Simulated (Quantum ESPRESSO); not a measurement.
# MnNi3 (Pm-3m) in Quantum ESPRESSO: phonons with PBE

Aim: the phonons of MnNi3 with PBE.

All numbers are computed with Quantum ESPRESSO 7.5; they aren't measurements. Logs are shortened: lines on timing, memory, paths and dates and some standing lists are left out, and cuts for length are marked.

**1. The structure**

It takes space group Pm-3m (No. 221, cubic). Conventional cell: a = 3.593 Å, b = 3.593 Å, c = 3.593 Å, α = 90.00°, β = 90.00°, γ = 90.00°. Ni (site symmetry 4/mmm) has 8 Ni at 2.54 Å and 4 Mn at 2.54 Å as nearest neighbours. Mn (site symmetry m-3m) is surrounded by 12 Ni at 2.54 Å.

**2. Phonons, PBE, collinear spin, ferromagnetic start**

File pw.in:

```
&CONTROL
  calculation = 'scf'
  prefix = 'pwscf'
  outdir = './tmp'
  pseudo_dir = './pseudo'
  tprnfor = .true.
  tstress = .true.
  disk_io = 'low'
/
&SYSTEM
  ibrav = 0
  nat = 4
  ntyp = 2
  ecutwfc = 45
  ecutrho = 360
  nbnd = 49
  occupations = 'smearing'
  smearing = 'gaussian'
  degauss = 0.01469973
  nspin = 2
  starting_magnetization(1) = 0.0556
  starting_magnetization(2) = 0.2667
/
&ELECTRONS
  conv_thr = 8d-10
  electron_maxstep = 120
  mixing_beta = 0.3
/
ATOMIC_SPECIES
Ni    58.6934 ni_pbe_v1.4.uspp.F.UPF
Mn    54.9380 mn_pbe_v1.5.uspp.F.UPF
CELL_PARAMETERS angstrom
   3.5930000000    0.0000000000    0.0000000000
   0.0000000000    3.5930000000    0.0000000000
   0.0000000000    0.0000000000    3.5930000000
ATOMIC_POSITIONS crystal
Ni     0.5000000000    0.5000000000    0.0000000000
Ni     0.5000000000    0.0000000000    0.5000000000
Ni     0.0000000000    0.5000000000    0.5000000000
Mn     0.0000000000    0.0000000000    0.0000000000
K_POINTS automatic
7 7 7 0 0 0
```

File relax.in:

```
&CONTROL
  calculation = 'vc-relax'
  prefix = 'pwscf'
  outdir = './tmp'
  pseudo_dir = './pseudo'
  tprnfor = .true.
  tstress = .true.
  disk_io = 'low'
  nstep = 40
  forc_conv_thr = 0.0001
  etot_conv_thr = 1d-06
/
&SYSTEM
  ibrav = 0
  nat = 4
  ntyp = 2
  ecutwfc = 45
  ecutrho = 360
  nbnd = 49
  occupations = 'smearing'
  smearing = 'gaussian'
  degauss = 0.01469973
  nspin = 2
  starting_magnetization(1) = 0.0556
  starting_magnetization(2) = 0.2667
/
&ELECTRONS
  conv_thr = 8d-10
  electron_maxstep = 120
  mixing_beta = 0.3
/
&IONS
  ion_dynamics = 'bfgs'
/
&CELL
  cell_dynamics = 'bfgs'
  press = 0
  press_conv_thr = 0.2
/
ATOMIC_SPECIES
Ni    58.6934 ni_pbe_v1.4.uspp.F.UPF
Mn    54.9380 mn_pbe_v1.5.uspp.F.UPF
CELL_PARAMETERS angstrom
   3.5930000000    0.0000000000    0.0000000000
   0.0000000000    3.5930000000    0.0000000000
   0.0000000000    0.0000000000    3.5930000000
ATOMIC_POSITIONS crystal
Ni     0.5000000000    0.5000000000    0.0000000000
Ni     0.5000000000    0.0000000000    0.5000000000
Ni     0.0000000000    0.5000000000    0.5000000000
Mn     0.0000000000    0.0000000000    0.0000000000
K_POINTS automatic
7 7 7 0 0 0
```

File scf2.in:

```
&CONTROL
  calculation = 'scf'
  prefix = 'pwscf'
  outdir = './tmp'
  pseudo_dir = './pseudo'
  tprnfor = .true.
  tstress = .true.
  disk_io = 'low'
/
&SYSTEM
  ibrav = 0
  nat = 4
  ntyp = 2
  ecutwfc = 45
  ecutrho = 360
  nbnd = 49
  occupations = 'smearing'
  smearing = 'gaussian'
  degauss = 0.01469973
  nspin = 2
  starting_magnetization(1) = 0.0556
  starting_magnetization(2) = 0.2667
/
&ELECTRONS
  conv_thr = 1d-13
  electron_maxstep = 120
  mixing_beta = 0.3
  startingpot = 'file'
  startingwfc = 'file'
/
ATOMIC_SPECIES
Ni    58.6934 ni_pbe_v1.4.uspp.F.UPF
Mn    54.9380 mn_pbe_v1.5.uspp.F.UPF
CELL_PARAMETERS angstrom
   3.5637924491    0.0000000000    0.0000000000
   0.0000000000    3.5637924491    0.0000000000
   0.0000000000    0.0000000000    3.5637924491
ATOMIC_POSITIONS crystal
Ni     0.5000000000    0.5000000000    0.0000000000
Ni     0.5000000000    0.0000000000    0.5000000000
Ni     0.0000000000    0.5000000000    0.5000000000
Mn     0.0000000000    0.0000000000    0.0000000000
K_POINTS automatic
7 7 7 0 0 0
```

File ph.in:

```
phonons of MnNi3
&INPUTPH
  prefix = 'pwscf'
  outdir = './tmp'
  tr2_ph = 1d-18
  fildyn = 'dyn'
  niter_ph = 90
  alpha_mix(1) = 0.4
/
0.0000000000 0.0000000000 0.0000000000
```

File dynmat.in:

```
&INPUT
  fildyn = 'dyn'
  asr = 'crystal'
  filout = 'dynmat.disp'
  fileig = 'dynmat.eig'
/
```

Potentials or basis: GBRV 1.5 PBE.

Run with:

```console
OMP_NUM_THREADS=1 mpirun -n 4 pw.x -nk 4 -in pw.in > pw.out
OMP_NUM_THREADS=1 mpirun -n 4 pw.x -nk 4 -in relax.in > relax.out
OMP_NUM_THREADS=1 mpirun -n 4 pw.x -nk 4 -in scf2.in > scf2.out
OMP_NUM_THREADS=1 mpirun -n 4 ph.x -nk 4 -in ph.in > ph.out
OMP_NUM_THREADS=1 mpirun -n 1 dynmat.x -in dynmat.in > dynmat.out
```

pw.out:

```text
This program is part of the open-source Quantum ESPRESSO suite
     for quantum simulation of materials; please cite
[... 6 lines left out ...]
     using ibrav=0 with symmetry is DISCOURAGED, use correct ibrav instead

     K-points division:     npool     =       4
     Subspace diagonalization in iterative solution of the eigenvalue problem:
     a serial algorithm will be used

     G-vector sticks info
     --------------------
     sticks:   dense  smooth     PW     G-vecs:    dense   smooth      PW
     Sum        1313     665    193                36137    12893    2103

     Using Slab Decomposition

     bravais-lattice index     =            0
     lattice parameter (alat)  =       6.7898  a.u.
     unit-cell volume          =     313.0172 (a.u.)^3
     number of atoms/cell      =            4
     number of atomic types    =            2
     number of electrons       =        69.00
     number of Kohn-Sham states=           49
     kinetic-energy cutoff     =      45.0000  Ry
     charge density cutoff     =     360.0000  Ry
     scf convergence threshold =      8.0E-10
     mixing beta               =       0.3000
     number of iterations used =            8  plain     mixing
     Exchange-correlation=  SLA  PW   PBX  PBC
                           (   1   4   3   4   0   0   0)

     celldm(1)=   6.789786  celldm(2)=   0.000000  celldm(3)=   0.000000
     celldm(4)=   0.000000  celldm(5)=   0.000000  celldm(6)=   0.000000

     crystal axes: (cart. coord. in units of alat)
               a(1) = (   1.000000   0.000000   0.000000 )
               a(2) = (   0.000000   1.000000   0.000000 )
               a(3) = (   0.000000   0.000000   1.000000 )

     reciprocal axes: (cart. coord. in units 2 pi/alat)
               b(1) = (  1.000000  0.000000  0.000000 )
               b(2) = (  0.000000  1.000000  0.000000 )
               b(3) = (  0.000000  0.000000  1.000000 )

     PseudoPot. # 1 for Ni read from file:
     ni_pbe_v1.4.uspp.F.UPF
     Pseudo is Ultrasoft + core correction, Zval = 18.0
     Generated by new atomic code, or converted to UPF format
     Using radial grid of  865 points,  6 beta functions with:
                l(1) =   0
                l(2) =   0
                l(3) =   1
                l(4) =   1
                l(5) =   2
                l(6) =   2
     Q(r) pseudized with 10 coefficients,  rinner =    0.980   0.980   0.980
                                                       0.980   0.980

     PseudoPot. # 2 for Mn read from file:
     mn_pbe_v1.5.uspp.F.UPF
     Pseudo is Ultrasoft + core correction, Zval = 15.0
     Generated by new atomic code, or converted to UPF format
     Using radial grid of  859 points,  6 beta functions with:
                l(1) =   0
                l(2) =   0
                l(3) =   1
                l(4) =   1
                l(5) =   2
[... 43 lines left out ...]
        k(   19) = (   0.2857143   0.4285714   0.4285714), wk =   0.0699708
        k(   20) = (   0.4285714   0.4285714   0.4285714), wk =   0.0233236

     Dense  grid:    36137 G-vectors     FFT dimensions: (  45,  45,  45)

     Smooth grid:    12893 G-vectors     FFT dimensions: (  30,  30,  30)

     Check: negative core charge=   -0.000014
     Generating pointlists ...
     new r_m :   0.2917 (alat units)  1.9805 (a.u.) for type    1
     new r_m :   0.2917 (alat units)  1.9805 (a.u.) for type    2

     Initial potential from superposition of free atoms

     starting charge      62.4999, renormalised to      69.0000
     Starting wfcs are   52 randomized atomic wfcs

     Self-consistent Calculation

     iteration #  1     ecut=    45.00 Ry     beta= 0.30
     Davidson diagonalization with overlap
     ethr =  1.00E-02,  avg # of iterations =  4.5

     total energy              =   -1217.72865247 Ry
     estimated scf accuracy    <      96.06301785 Ry
[... 208 lines left out ...]
     iteration # 20     ecut=    45.00 Ry     beta= 0.30
     Davidson diagonalization with overlap
     ethr =  4.59E-12,  avg # of iterations =  2.0

     negative rho (up, down):  0.000E+00 4.737E-05

     Magnetic moment per site  (integrated on atomic sphere of radius R)
     atom   1 (R=0.292)  charge= 16.8065  magn=  0.5691
     atom   2 (R=0.292)  charge= 16.8065  magn=  0.5691
     atom   3 (R=0.292)  charge= 16.8065  magn=  0.5691
     atom   4 (R=0.292)  charge= 13.3483  magn=  3.2225

     End of self-consistent calculation

 ------ SPIN UP ------------

          k = 0.0000 0.0000 0.0000 (  1575 PWs)   bands (ev):

   -86.5010 -86.4762 -86.4762 -63.5987 -46.9268 -46.9268 -46.9268 -46.8590
   -46.8590 -46.8590 -46.8108 -46.8108 -46.8108 -32.3284 -32.3284 -32.3284
     8.3704  12.2974  12.2974  12.8270  13.0119  13.0119  13.0119  14.8065
    14.8065  14.8065  15.8867  15.8867  16.4031  16.5803  16.5803  16.5803
    16.7294  16.7294  17.0706  17.0706  17.0706  19.4377  19.4377  19.4377
    25.9282  25.9282  26.4036  30.7617  30.7617  30.7617  31.7082  31.7082
    31.7082
[... 183 lines left out ...]
   -86.4852 -86.4840 -86.4840 -63.5980 -46.9549 -46.9155 -46.9152 -46.9152
   -46.8227 -46.8227 -46.8212 -46.8152 -46.8152 -32.3333 -32.3330 -32.3330
    12.2101  12.3565  12.3565  12.7557  14.6351  14.6351  14.7574  14.7717
    14.7717  14.8027  14.8946  14.8946  15.7428  15.7428  15.8465  16.1194
    16.4210  16.5424  16.5424  16.7564  16.7564  17.6707  17.6707  17.8089
    22.7718  22.7718  23.1238  23.9704  37.0168  37.0168  37.3276  38.1397
    38.5709

 ------ SPIN DOWN ----------

          k = 0.0000 0.0000 0.0000 (  1575 PWs)   bands (ev):

   -85.6752 -85.6494 -85.6494 -59.8668 -46.1325 -46.1325 -46.1325 -46.0754
   -46.0754 -46.0754 -46.0014 -46.0014 -46.0014 -28.6872 -28.6872 -28.6872
     8.4687  13.1606  13.2148  13.2148  13.8759  13.8759  13.8759  15.7255
    15.7255  15.7255  16.6411  16.6411  17.1842  17.4436  17.4436  17.4436
    18.9767  18.9767  19.5040  19.5040  19.5040  19.5399  19.5399  19.5399
    26.8007  26.8007  27.0452  30.7216  30.7216  30.7216  32.2141  32.2141
    32.2141
[... 183 lines left out ...]
   -85.6588 -85.6575 -85.6575 -59.8660 -46.1397 -46.1341 -46.1341 -46.1329
   -46.0368 -46.0368 -46.0360 -45.9930 -45.9930 -28.6936 -28.6933 -28.6933
    12.8465  13.0934  13.0934  13.2505  15.3651  15.3651  15.4604  15.4912
    15.6966  15.6966  15.9244  15.9244  16.1658  16.3974  16.3974  16.7644
    17.2461  17.7326  17.7326  18.6101  18.6101  19.1327  19.5308  19.5308
    23.7999  23.7999  24.0962  24.9369  37.0583  37.0583  37.3193  38.0519
    38.6844

     the Fermi energy is    16.9933 ev

!    total energy              =   -1241.08256790 Ry
     estimated scf accuracy    <          5.4E-10 Ry
     smearing contrib. (-TS)   =      -0.00523006 Ry
     internal energy E=F+TS    =   -1241.07733784 Ry

     The total energy is F=E-TS. E is the sum of the following terms:
     one-electron contribution =    -686.60134947 Ry
     hartree contribution      =     384.79391837 Ry
     xc contribution           =    -133.30167019 Ry
     ewald contribution        =    -805.96823655 Ry

     total magnetization       =     4.87 Bohr mag/cell
     absolute magnetization    =     5.36 Bohr mag/cell

     convergence has been achieved in  20 iterations

     negative rho (up, down):  0.000E+00 4.737E-05

     Forces acting on atoms (cartesian axes, Ry/au):

     atom    1 type  1   force =     0.00000000    0.00000000    0.00000000
     atom    2 type  1   force =     0.00000000    0.00000000    0.00000000
     atom    3 type  1   force =     0.00000000    0.00000000    0.00000000
     atom    4 type  2   force =     0.00000000    0.00000000    0.00000000

     Total force =     0.000000     Total SCF correction =     0.000000

     Computing stress (Cartesian axis) and pressure

     negative rho (up, down):  0.000E+00 4.737E-05
          total   stress  (Ry/bohr**3)                   (kbar)     P=      -41.92
  -0.00028499   0.00000000   0.00000000          -41.92        0.00        0.00
   0.00000000  -0.00028499   0.00000000            0.00      -41.92        0.00
   0.00000000   0.00000000  -0.00028499            0.00        0.00      -41.92

=------------------------------------------------------------------------------=
   JOB DONE.
=------------------------------------------------------------------------------=
```

Run time: 18 min. Hardware: 4 MPI ranks of Arm Neoverse V1, shared host; peak memory 0.84 GiB.

What came out:

```
Free energy                                           : -16885.8015 eV
Relaxed volume                                        : 11.32 Å³/atom
Relaxed cell                                          : a = 3.564 Å, b = 3.564 Å, c = 3.564 Å, α = 90.00°, β = 90.00°, γ = 90.00°
Space group after relaxing (to 0.05 Å)                : Pm-3m (No. 221)
Pressure after relaxing                               : -0.1 GPa
Band gap on the k mesh                                : none (metal or under the smearing width)
Net moment                                            : 4.78 μB per cell
Absolute moment                                       : 5.24 μB per cell
Site moments                                          : Ni +0.56; Mn +3.16 μB
Valence electrons inside the program's atomic spheres : Ni 16.81; Mn 13.35
Highest phonon frequency at Γ                         : 284 cm⁻¹
```

Step by step:
| step | energy change (eV) | largest force (eV/Å) | pressure (GPa) | volume (Å³) |
| --- | --- | --- | --- | --- |
| 1 | 0.0000 | 0.0000 | -4.19 | 46.38 |
| 2 | -0.0147 | 0.0000 | -0.52 | 45.40 |
| 3 | -0.0149 | 0.0000 | -0.01 | 45.27 |
| 4 | -0.0149 | 0.0000 | 0.00 | 45.26 |

Final structure:
```xyz
4
Lattice="3.5638 0.0000 0.0000 0.0000 3.5638 0.0000 0.0000 0.0000 3.5638" Properties=species:S:1:pos:R:3 pbc="T T T"
Ni    1.7819    1.7819    0.0000
Ni    1.7819    0.0000    1.7819
Ni    0.0000    1.7819    1.7819
Mn    0.0000    0.0000    0.0000
```

Phonon frequencies in cm⁻¹ (negative: imaginary):
```
              q point                                frequencies
(0.000, 0.000, 0.000)  4 4 4 211 211 211 215 215 215 284 284 284
```

Optical modes at Γ, degenerate ones joined:
| cm⁻¹ | components | symmetry | active in |
| --- | --- | --- | --- |
| 211 | 3 | T1u | IR |
| 215 | 3 | T2u | silent |
| 284 | 3 | T1u | IR |

Caveat: the mesh is thin for the phonons of a metal.
